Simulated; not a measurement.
**ZnS with Cs replacing Zn: what each run costs**

ZnS with Cs replacing Zn, cell charge -1. Cell: 36 atoms, space group P31m, a = 6.603 Å, b = 6.603 Å, c = 18.690 Å, α = 90.00°, β = 90.00°, γ = 120.00°.

All runs are DFT with the program on 1 thread of AMD EPYC 9R45 96-Core Processor (Zen 5) (x86_64; 4 cores open to the job, memory cap 3.0 GiB, no GPU), a shared host.

Task: Rank the runs by wall time, shortest first.
A. single point, PBE, 420 eV, 3×3×1 k-points, smearing 0.01 eV
B. single point at relaxed positions, r2SCAN, 500 eV, 3×3×1 k-points, smearing 0.01 eV
C. relaxation of the ions, PBE, 420 eV, 3×3×1 k-points, smearing 0.01 eV

Result: A (32 s, 1.3 GiB), B (60 s, 2.4 GiB), C (3.2 min, 1.4 GiB).
